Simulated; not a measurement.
**A point defect in AlN: B interstitial**

One table from this session's results is given with a row withheld; the runs are named, their logs left out.

Computed with an electronic-structure code (DFT PBE, scalar-relativistic, plane waves, PAW, unless a step's input says otherwise).

3 further runs of the same task are left out: 3 set aside as unsound or not needed.

## The starting structure

It takes space group F-43m (No. 216, cubic). The conventional cell has a = 4.403 Å, b = 4.403 Å, c = 4.403 Å, α = 90.00°, β = 90.00°, γ = 90.00°. Al (site symmetry -43m) is surrounded by 4 N at 1.91 Å. N (site symmetry -43m) is surrounded by 4 Al at 1.91 Å.

Coordinates:

```
Al N
1.0
     0.00000    2.20159    2.20159
     2.20159    0.00000    2.20159
     2.20159    2.20159    0.00000
Al N
1 1
Direct
  0.00000 0.00000 0.00000
  0.75000 0.75000 0.75000
```

It goes back to an entry of the Materials Project, which need not be the stable form.

This cell was relaxed beforehand with the same method: volume 10.67 Å³/atom, gap on the mesh 3.31 eV.

The host's static dielectric tensor, from an earlier linear-response run, has a mean of 8.66.

Set-up of the first run:

Contents of input.yaml:

```yaml
crystal:
  lattice:
    - [-4.4031742015, -4.4031742015, 4.4031742015]
    - [4.4031742015, -4.4031742015, -4.4031742015]
    - [4.4031742015, 4.4031742015, 4.4031742015]
  atoms:
    - { symbol: Al, position: [0.25, 0.0, 0.75] }
    - { symbol: Al, position: [0.0, 0.0, 0.0] }
    - { symbol: Al, position: [0.5, 0.75, 0.75] }
    - { symbol: Al, position: [0.25, 0.75, 0.0] }
    - { symbol: Al, position: [0.0, 0.75, 0.25] }
    - { symbol: Al, position: [0.75, 0.0, 0.25] }
    - { symbol: Al, position: [0.5, 0.0, 0.5] }
    - { symbol: Al, position: [0.0, 0.25, 0.75] }
    - { symbol: Al, position: [0.75, 0.5, 0.75] }
    - { symbol: Al, position: [0.5, 0.5, 0.0] }
    - { symbol: Al, position: [0.25, 0.5, 0.25] }
    - { symbol: Al, position: [0.0, 0.5, 0.5] }
    - { symbol: Al, position: [0.75, 0.75, 0.5] }
    - { symbol: Al, position: [0.75, 0.25, 0.0] }
    - { symbol: Al, position: [0.5, 0.25, 0.25] }
    - { symbol: Al, position: [0.25, 0.25, 0.5] }
    - { symbol: "N", position: [0.25, 0.75, 0.75] }
    - { symbol: "N", position: [0.0, 0.75, 0.0] }
    - { symbol: "N", position: [0.5, 0.5, 0.75] }
    - { symbol: "N", position: [0.25, 0.5, 0.0] }
    - { symbol: "N", position: [0.0, 0.5, 0.25] }
    - { symbol: "N", position: [0.75, 0.75, 0.25] }
    - { symbol: "N", position: [0.5, 0.75, 0.5] }
    - { symbol: "N", position: [0.0, 0.0, 0.75] }
    - { symbol: "N", position: [0.75, 0.25, 0.75] }
    - { symbol: "N", position: [0.5, 0.25, 0.0] }
    - { symbol: "N", position: [0.25, 0.25, 0.25] }
    - { symbol: "N", position: [0.0, 0.25, 0.5] }
    - { symbol: "N", position: [0.75, 0.5, 0.5] }
    - { symbol: "N", position: [0.75, 0.0, 0.0] }
    - { symbol: "N", position: [0.5, 0.0, 0.25] }
    - { symbol: "N", position: [0.25, 0.0, 0.5] }
basis:
  ecutwfc: 420
  xc_grid: 2
kpoints:
  mp_grid: { grid: [2, 2, 2], shift: [0.5, 0.5, 0.5] }
hamiltonian:
  xc: pbe
scf:
  occupations: { method: gaussian, width: 0.01 }
output:
  forces: true
  stress: true
  eigenvalues: true
  write_density: true
  write_potential: true
  elf: true
  volumetric_format: npy
```

Started as:

```sh
$ dft run input.yaml --threads 4 --pin off --max-ram 6144MiB --backend cpu --events-out ev --progress --plain --runs-dir out
```

Steps of the session up to this table: Reference: the perfect crystal in the supercell; Relaxing the defect, charge 0; More of the same log: B interstitial, charge +0, atoms relaxed at the host's cell; Relaxing the defect, charge +1; Relaxing the defect, charge +2; Charge state +3.

One of the session's tables, all rows but one given; the rest of the session is left out.

| charge | E(defect cell) - E(host) (eV) | image and alignment correction (eV) | over the neutral state, Fermi level at the valence top (eV) | formation energy (eV) | largest move (Å) |
| --- | --- | --- | --- | --- | --- |
| +3 | -175.315 | 2.980 | -6.182 | 3.75 | 0.22 |
| +2 | -165.879 | 1.502 | -4.946 | 4.98 | 0.19 |
| +1 | ? | ? | ? | ? | ? |
| 0 | -145.986 | 0.000 | 0.000 | 9.93 | 0.11 |

Estimate the missing values for charge = +1.

Worked estimate for «E(defect cell) - E(host) (eV)». A straight line through the neighbours (2, -165.879) and (0, -145.986) gives -165.879 + (-145.986 + 165.879) × (1 − 2) / (0 − 2) = -155.933; a parabola fitted to 3 rows on both sides gives -156.103.

**Answer.** E(defect cell) - E(host) (eV): -156.749; image and alignment correction (eV): 0.494; over the neutral state, Fermi level at the valence top (eV): -3.546; formation energy (eV): 6.38; largest move (Å): 0.15. In «E(defect cell) - E(host) (eV)» the line misses by +0.816 and the parabola by +0.646.

Atoms are taken from and returned to the elements' standard states: B -155.914 eV an atom at this level. Charged cells are corrected for image charges with the static dielectric tensor and aligned with the host's potential at far atoms (dft place-levels); the valence top of the host lies at 6.722 eV on the runs' scale, and no band-filling term is added.

Limits of these values: In charge 0 the extra carrier would gain by moving to a band edge of the host at this level and cell size; a small cell and a semilocal functional both favour that, so a real bound level isn't ruled out. The alignment term, up to 0.15 eV here, is marked as doubtful by the program in a cell of this size.

Cost: 7 of the runs behind this took 1.1 to 40 s of wall time each (median 13 s), on 4 threads of AMD EPYC 9R45 (Zen 5) or Arm Neoverse V1 (where recorded). For example: PBE single point (32 atoms), 1.1 s; PBE phonon run, 9.5 s; PBE relaxation (4 runs, 33 atoms), 13 to 40 s each. This isn't a like-for-like benchmark. Some machines were shared, and the program was a development build.
